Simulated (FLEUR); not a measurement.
# Si (P6/mmm) in FLEUR: notebook

One crystal, Si, is run at these levels: r2SCAN; tasks: band structure, equation of state.

All numbers are computed with FLEUR MaX-R8.1 (later development tree); they aren't measurements. Logs are shortened: lines on timing, memory, paths and dates and some standing lists are left out, and cuts for length are marked.

### Step 1. The structure

The structure is hexagonal, space group P6/mmm (No. 191). Conventional cell: a = 2.621 Å, b = 2.621 Å, c = 2.466 Å, α = 90.00°, β = 90.00°, γ = 120.00°. Si (site symmetry 6/mmm) has 8 Si at 2.47 to 2.62 Å as nearest neighbours.

This isn't the form of Si at room conditions, which is diamond.

### Step 2. Band structure, r2SCAN

inp.xml reads:

```xml
<?xml version="1.0" encoding="UTF-8" standalone="no"?>
<fleurInput fleurInputVersion="0.39">
   <comment>
      Si                                                                                                  
   </comment>
   <calculationSetup>
      <cutoffs Kmax="4.54" Gmax="14.1" GmaxXC="14.1" numbands="0"/>
      <scfLoop itmax="80" minDistance="0.0001" maxIterBroyd="30" imix="Anderson" alpha="0.05" precondParam="0.0" spinf="2.0" sdNocoIR="T"/>
      <coreElectrons ctail="F" frcor="F" kcrel="0" coretail_lmax="0"/>
      <xcFunctional name="LibXC" relativisticCorrections="F">
         <LibXCName exchange="mgga_x_r2scan" correlation="mgga_c_r2scan"/>
         <AuxGGA exchange="117" correlation="130"/>
      </xcFunctional>
      <magnetism jspins="1"/>
      <soc l_soc="F" theta="0.0" phi="0.0" spav="F"/>
      <expertModes spex="0" secvar="F"/>
      <geometryOptimization l_f="F" forcealpha="1.0" forcemix="BFGS" epsdisp="0.00001" epsforce="0.00001"/>
      <ldaU l_linMix="F" mixParam="0.05" spinf="1.0"/>
   </calculationSetup>
   <cell>
      <bzIntegration valenceElectrons="12.0" mode="hist" fermiSmearingEnergy="0.00183747">
         <kPointListSelection listName="default-1"/>
         <!-- k-points included here -->
         <xi:include xmlns:xi="http://www.w3.org/2001/XInclude" href="kpts.xml"> </xi:include>
      </bzIntegration>
      <!-- symmetry operations included here -->
      <xi:include xmlns:xi="http://www.w3.org/2001/XInclude" href="sym.xml"> </xi:include>
      <bulkLattice scale="1.0">
         <bravaisMatrix>
            <row-1>    4.9521082179493519     0.0000000000000000     0.0000000000000000</row-1>
            <row-2>   -2.4760541090691621     4.2886515190183623     0.0000000000000000</row-2>
            <row-3>    0.0000000000000000     0.0000000000000000     4.6607343233048963</row-3>
         </bravaisMatrix>
      </bulkLattice>
   </cell>
   <atomSpecies>
      <species name="Silicon (Si)" element="Si" atomicNumber="14">
         <mtSphere radius="2.16" gridPoints="715" logIncrement="0.016"/>
         <atomicCutoffs lmax="9" lnonsphr="9"/>
         <electronConfig flipSpins="F">
            <coreConfig>(1s1/2)</coreConfig>
            <valenceConfig>(2s1/2) (2p1/2) (2p3/2) (3s1/2) (3p1/2) (3p3/2)</valenceConfig>
            <stateOccupation state="(3p1/2)" spinUp="0.333333" spinDown="0.333333"/>
            <stateOccupation state="(3p3/2)" spinUp="0.666667" spinDown="0.666667"/>
         </electronConfig>
         <energyParameters s="3" p="3" d="3" f="4"/>
         <lo type="SCLO" l="0" n="2" eDeriv="0"/>
         <lo type="SCLO" l="1" n="2" eDeriv="0"/>
         <lo type="SCLO" l="2" n="3" eDeriv="2"/>
         <lo type="SCLO" l="3" n="4" eDeriv="2"/>
      </species>
   </atomSpecies>
   <atomGroups>
      <atomGroup species="Silicon (Si)">
         <relPos label="                   1">.0000000000 .0000000000 .0000000000</relPos>
         <force calculate="T" relaxXYZ="TTT"/>
      </atomGroup>
   </atomGroups>
   <output dos="F" band="F" slice="F">
      <checks vchk="F" cdinf="F"/>
      <bandDOS minEnergy="-.5*Htr" maxEnergy="0.5*Htr" sigma="0.015" storeEVData="T"/>
      <vacuumDOS vacdos="F" integ="F" star="F" nstars="0" locx1="0.0" locy1="0.0" locx2="0.0" locy2="0.0" nstm="0" tworkf="0.0"/>
      <unfoldingBand unfoldBand="F" supercellX="1" supercellY="1" supercellZ="1"/>
      <plotting iplot="0" polar="F">
         <plot TwoD="T" vec1="  1.0  0.0  0.0" vec2="  0.0  1.0  0.0" vec3="  0.0  0.0  1.0" zero="  0.0  0.0  0.0" file="plot"/>
      </plotting>
      <chargeDensitySlicing numkpt="0" minEigenval="0.0" maxEigenval="0.0" nnne="0" pallst="F"/>
      <specialOutput eonly="F"/>
      <moessbauerParams electricFieldGradient="T" isomerShift="T" coreHyperfine="T" valenceHyperfine="T"/>
      <magneticCircularDichroism mcd="F" energyLo="-10.0" energyUp="0.0"/>
   </output>
  <!-- We include the file relax.xml here to enable relaxations (see documentation) -->
  <xi:include xmlns:xi="http://www.w3.org/2001/XInclude" href="relax.xml"> <xi:fallback/> </xi:include>
</fleurInput>
```

crystal.txt reads:

```
Si
&input cartesian=F /
2.6205428149  0.0000000000  0.0000000000
-1.3102714075  2.2694566494  0.0000000000
0.0000000000  0.0000000000  2.4663543900
1.8897261246
1.0 1.0 1.0

1
14 0.0000000000  0.0000000000  0.0000000000

&kpt div1=12 div2=12 div3=11 gamma=T /
```

inp.xml (bands) reads:

```
<?xml version="1.0" encoding="UTF-8" standalone="no"?>
<fleurInput fleurInputVersion="0.39">
   <comment>
      Si                                                                                                  
   </comment>
   <calculationSetup>
      <cutoffs Kmax="4.54" Gmax="14.1" GmaxXC="14.1" numbands="0"/>
      <scfLoop itmax="80" minDistance="0.0001" maxIterBroyd="30" imix="Anderson" alpha="0.05" precondParam="0.0" spinf="2.0" sdNocoIR="T"/>
      <coreElectrons ctail="F" frcor="F" kcrel="0" coretail_lmax="0"/>
      <xcFunctional name="LibXC" relativisticCorrections="F">
         <LibXCName exchange="mgga_x_r2scan" correlation="mgga_c_r2scan"/>
         <AuxGGA exchange="117" correlation="130"/>
      </xcFunctional>
      <magnetism jspins="1"/>
      <soc l_soc="F" theta="0.0" phi="0.0" spav="F"/>
      <expertModes spex="0" secvar="F"/>
      <geometryOptimization l_f="F" forcealpha="1.0" forcemix="BFGS" epsdisp="0.00001" epsforce="0.00001"/>
      <ldaU l_linMix="F" mixParam="0.05" spinf="1.0"/>
   </calculationSetup>
   <cell>
      <bzIntegration valenceElectrons="12.0" mode="hist" fermiSmearingEnergy="0.00183747">
         <kPointListSelection listName="path-1"/>
         <!-- k-points included here -->
         <xi:include xmlns:xi="http://www.w3.org/2001/XInclude" href="kpts.xml"> </xi:include>
      </bzIntegration>
      <!-- symmetry operations included here -->
      <xi:include xmlns:xi="http://www.w3.org/2001/XInclude" href="sym.xml"> </xi:include>
      <bulkLattice scale="1.0">
         <bravaisMatrix>
            <row-1>    4.9521082179493519     0.0000000000000000     0.0000000000000000</row-1>
            <row-2>   -2.4760541090691621     4.2886515190183623     0.0000000000000000</row-2>
            <row-3>    0.0000000000000000     0.0000000000000000     4.6607343233048963</row-3>
         </bravaisMatrix>
      </bulkLattice>
   </cell>
   <atomSpecies>
      <species name="Silicon (Si)" element="Si" atomicNumber="14">
         <mtSphere radius="2.16" gridPoints="715" logIncrement="0.016"/>
         <atomicCutoffs lmax="9" lnonsphr="9"/>
         <electronConfig flipSpins="F">
            <coreConfig>(1s1/2)</coreConfig>
            <valenceConfig>(2s1/2) (2p1/2) (2p3/2) (3s1/2) (3p1/2) (3p3/2)</valenceConfig>
            <stateOccupation state="(3p1/2)" spinUp="0.333333" spinDown="0.333333"/>
            <stateOccupation state="(3p3/2)" spinUp="0.666667" spinDown="0.666667"/>
         </electronConfig>
         <energyParameters s="3" p="3" d="3" f="4"/>
         <lo type="SCLO" l="0" n="2" eDeriv="0"/>
         <lo type="SCLO" l="1" n="2" eDeriv="0"/>
         <lo type="SCLO" l="2" n="3" eDeriv="2"/>
         <lo type="SCLO" l="3" n="4" eDeriv="2"/>
      </species>
   </atomSpecies>
   <atomGroups>
      <atomGroup species="Silicon (Si)">
         <relPos label="                   1">.0000000000 .0000000000 .0000000000</relPos>
         <force calculate="T" relaxXYZ="TTT"/>
      </atomGroup>
   </atomGroups>
   <output dos="F" band="T" slice="F">
      <checks vchk="F" cdinf="F"/>
      <bandDOS minEnergy="-.5*Htr" maxEnergy="0.5*Htr" sigma="0.015" storeEVData="T"/>
      <vacuumDOS vacdos="F" integ="F" star="F" nstars="0" locx1="0.0" locy1="0.0" locx2="0.0" locy2="0.0" nstm="0" tworkf="0.0"/>
      <unfoldingBand unfoldBand="F" supercellX="1" supercellY="1" supercellZ="1"/>
      <plotting iplot="0" polar="F">
         <plot TwoD="T" vec1="  1.0  0.0  0.0" vec2="  0.0  1.0  0.0" vec3="  0.0  0.0  1.0" zero="  0.0  0.0  0.0" file="plot"/>
      </plotting>
      <chargeDensitySlicing numkpt="0" minEigenval="0.0" maxEigenval="0.0" nnne="0" pallst="F"/>
      <specialOutput eonly="F"/>
      <moessbauerParams electricFieldGradient="T" isomerShift="T" coreHyperfine="T" valenceHyperfine="T"/>
      <magneticCircularDichroism mcd="F" energyLo="-10.0" energyUp="0.0"/>
   </output>
  <!-- We include the file relax.xml here to enable relaxations (see documentation) -->
  <xi:include xmlns:xi="http://www.w3.org/2001/XInclude" href="relax.xml"> <xi:fallback/> </xi:include>
</fleurInput>
```

Potentials or basis: all-electron, FLAPW.

Started as:

```bash
$ inpgen -f crystal.txt -profile fastHighL
$ # inp.xml edited to the form shown
$ fleur_MPI
$ fleur_MPI   # second run, on inp.xml (bands)
```

What it wrote:

```text
Welcome to FLEUR        (www.flapw.de)
      MaX-Release 8.1          (www.max-centre.eu)
 func_ids         498         497         498         497
 MetaGGA potential functional detected - V_tau will be computed
 Auxiliary Potential for radial basis: exchange=         117  correlation=         130
The functional 'Re-regularized SCAN exchange by Furness et al' is an exchange functional, it belongs to the 'MGGA' family and is defined in the reference(s):
[1] J. W. Furness, A. D. Kaplan, J. Ning, J. P. Perdew, and J. Sun.,  J. Phys. Chem. Lett. 11, 8208-8215 (2020)
[2] J. W. Furness, A. D. Kaplan, J. Ning, J. P. Perdew, and J. Sun.,  J. Phys. Chem. Lett. 11, 9248-9248 (2020)
The functional 'Re-regularized SCAN correlation by Furness et al' is a correlation functional, it belongs to the 'MGGA' family and is defined in the reference(s):
[1] J. W. Furness, A. D. Kaplan, J. Ning, J. P. Perdew, and J. Sun.,  J. Phys. Chem. Lett. 11, 8208-8215 (2020)
[2] J. W. Furness, A. D. Kaplan, J. Ning, J. P. Perdew, and J. Sun.,  J. Phys. Chem. Lett. 11, 9248-9248 (2020)
 Using same functional for VXC and EXC

 ========== k-point set info ==========
 Selected k-point list: default-1
 k-point list type: mesh
 12 x 12 x 11
 Number of k points: 114

 ------------Calculation Setup---------------------------
 Number of MPI-tasks      :            1
 Number of PE/node        :            1
 Number of OMP-threads    :            1
 Most efficient MPI parallelization for:
           1           2           3           6          19          38          57         114
 Additional eigenvalue parallelization possible
 Number of basis functions:          202
 Approximate size of matrices (H+S) per k-point:         0.001 GB
 --------------------------------------------------------
The functional 'Hammer, Hansen, and Norskov' is an exchange functional, it belongs to the 'GGA' family and is defined in the reference(s):
[1] B. Hammer, L. B. Hansen, and J. K. Nørskov.,  Phys. Rev. B 59, 7413 (1999)
The functional 'Perdew, Burke & Ernzerhof' is a correlation functional, it belongs to the 'GGA' family and is defined in the reference(s):
[1] J. P. Perdew, K. Burke, and M. Ernzerhof.,  Phys. Rev. Lett. 77, 3865 (1996)
[2] J. P. Perdew, K. Burke, and M. Ernzerhof.,  Phys. Rev. Lett. 78, 1396 (1997)
 Using same functional for VXC and EXC
 Using auxiliary GGA potential for the first iteration of MetaGGA calculation.
 Reset of history
 Reset of history
 Iteration:     1   Distance:      13.25396961 me/bohr^3
The functional 'Hammer, Hansen, and Norskov' is an exchange functional, it belongs to the 'GGA' family and is defined in the reference(s):
[1] B. Hammer, L. B. Hansen, and J. K. Nørskov.,  Phys. Rev. B 59, 7413 (1999)
The functional 'Perdew, Burke & Ernzerhof' is a correlation functional, it belongs to the 'GGA' family and is defined in the reference(s):
[1] J. P. Perdew, K. Burke, and M. Ernzerhof.,  Phys. Rev. Lett. 77, 3865 (1996)
[2] J. P. Perdew, K. Burke, and M. Ernzerhof.,  Phys. Rev. Lett. 78, 1396 (1997)
 Using same functional for VXC and EXC
 Iteration:     2   Distance:      12.92481311 me/bohr^3
The functional 'Hammer, Hansen, and Norskov' is an exchange functional, it belongs to the 'GGA' family and is defined in the reference(s):
[1] B. Hammer, L. B. Hansen, and J. K. Nørskov.,  Phys. Rev. B 59, 7413 (1999)
The functional 'Perdew, Burke & Ernzerhof' is a correlation functional, it belongs to the 'GGA' family and is defined in the reference(s):
[1] J. P. Perdew, K. Burke, and M. Ernzerhof.,  Phys. Rev. Lett. 77, 3865 (1996)
[2] J. P. Perdew, K. Burke, and M. Ernzerhof.,  Phys. Rev. Lett. 78, 1396 (1997)
 Using same functional for VXC and EXC
 Iteration:     3   Distance:      12.24556999 me/bohr^3
The functional 'Hammer, Hansen, and Norskov' is an exchange functional, it belongs to the 'GGA' family and is defined in the reference(s):
[1] B. Hammer, L. B. Hansen, and J. K. Nørskov.,  Phys. Rev. B 59, 7413 (1999)
The functional 'Perdew, Burke & Ernzerhof' is a correlation functional, it belongs to the 'GGA' family and is defined in the reference(s):
[1] J. P. Perdew, K. Burke, and M. Ernzerhof.,  Phys. Rev. Lett. 77, 3865 (1996)
[2] J. P. Perdew, K. Burke, and M. Ernzerhof.,  Phys. Rev. Lett. 78, 1396 (1997)
 Using same functional for VXC and EXC
 Iteration:     4   Distance:       0.95434375 me/bohr^3
The functional 'Hammer, Hansen, and Norskov' is an exchange functional, it belongs to the 'GGA' family and is defined in the reference(s):
[1] B. Hammer, L. B. Hansen, and J. K. Nørskov.,  Phys. Rev. B 59, 7413 (1999)
The functional 'Perdew, Burke & Ernzerhof' is a correlation functional, it belongs to the 'GGA' family and is defined in the reference(s):
[1] J. P. Perdew, K. Burke, and M. Ernzerhof.,  Phys. Rev. Lett. 77, 3865 (1996)
[2] J. P. Perdew, K. Burke, and M. Ernzerhof.,  Phys. Rev. Lett. 78, 1396 (1997)
 Using same functional for VXC and EXC
 Iteration:     5   Distance:       0.40774072 me/bohr^3
The functional 'Hammer, Hansen, and Norskov' is an exchange functional, it belongs to the 'GGA' family and is defined in the reference(s):
[... 32 lines left out ...]
 Using same functional for VXC and EXC
 Iteration:    10   Distance:       0.00225019 me/bohr^3
The functional 'Hammer, Hansen, and Norskov' is an exchange functional, it belongs to the 'GGA' family and is defined in the reference(s):
[1] B. Hammer, L. B. Hansen, and J. K. Nørskov.,  Phys. Rev. B 59, 7413 (1999)
The functional 'Perdew, Burke & Ernzerhof' is a correlation functional, it belongs to the 'GGA' family and is defined in the reference(s):
[1] J. P. Perdew, K. Burke, and M. Ernzerhof.,  Phys. Rev. Lett. 77, 3865 (1996)
[2] J. P. Perdew, K. Burke, and M. Ernzerhof.,  Phys. Rev. Lett. 78, 1396 (1997)
 Using same functional for VXC and EXC
 Iteration:    11   Distance:       0.00021144 me/bohr^3
The functional 'Hammer, Hansen, and Norskov' is an exchange functional, it belongs to the 'GGA' family and is defined in the reference(s):
[1] B. Hammer, L. B. Hansen, and J. K. Nørskov.,  Phys. Rev. B 59, 7413 (1999)
The functional 'Perdew, Burke & Ernzerhof' is a correlation functional, it belongs to the 'GGA' family and is defined in the reference(s):
[1] J. P. Perdew, K. Burke, and M. Ernzerhof.,  Phys. Rev. Lett. 77, 3865 (1996)
[2] J. P. Perdew, K. Burke, and M. Ernzerhof.,  Phys. Rev. Lett. 78, 1396 (1997)
 Using same functional for VXC and EXC
 Iteration:    12   Distance:       0.00014740 me/bohr^3
The functional 'Hammer, Hansen, and Norskov' is an exchange functional, it belongs to the 'GGA' family and is defined in the reference(s):
[1] B. Hammer, L. B. Hansen, and J. K. Nørskov.,  Phys. Rev. B 59, 7413 (1999)
The functional 'Perdew, Burke & Ernzerhof' is a correlation functional, it belongs to the 'GGA' family and is defined in the reference(s):
[1] J. P. Perdew, K. Burke, and M. Ernzerhof.,  Phys. Rev. Lett. 77, 3865 (1996)
[2] J. P. Perdew, K. Burke, and M. Ernzerhof.,  Phys. Rev. Lett. 78, 1396 (1997)
 Using same functional for VXC and EXC
 Iteration:    13   Distance:       0.00000946 me/bohr^3

 ********************************************************************
 Run finished successfully
 Stop message:
   all done
 ********************************************************************
```

Wall time 18 s (1 thread of Arm Neoverse V2, shared host); peak memory 0.06 GiB.

Results:

* Free energy: -7894.9371 eV
* Band gap along the path: none (metal or under the smearing width)
* Valence electrons inside the program's atomic spheres: Si 10.13 (radii Si 2.16 bohr)

Levels at the corners of the path, in eV from the Fermi level:
| point | band 5 | band 6 | band 7 | band 8 | band 9 |
| --- | --- | --- | --- | --- | --- |
| Γ | -14.89 | 7.90 | 8.48 | 11.15 | 11.15 |
| M | -7.96 | -7.19 | 5.54 | 6.89 | 13.82 |
| K | -5.91 | -4.82 | -4.82 | 14.96 | 16.44 |
| Γ | -14.89 | 7.90 | 8.48 | 11.15 | 11.15 |
| A | -9.73 | -7.55 | 15.20 | 15.20 | 15.88 |
| L | -3.18 | -2.26 | -1.81 | 1.76 | 9.52 |
| H | -1.15 | -0.89 | -0.89 | 1.49 | 4.22 |
| A | -9.73 | -7.55 | 15.20 | 15.20 | 15.88 |
| L | -3.18 | -2.26 | -1.81 | 1.76 | 9.52 |
| M | -7.96 | -7.19 | 5.54 | 6.89 | 13.82 |
| K | -5.91 | -4.82 | -4.82 | 14.96 | 16.44 |
| H | -1.15 | -0.89 | -0.89 | 1.49 | 4.22 |

Core levels (eV from the Fermi level):
```tsv
atom	levels
1 Si	1s1/2 -1780.9
```

Caveat: the meta-GGA is that of a development version, with a GGA for the radial functions and cores and without core tails.

[end of part 1 of 2]
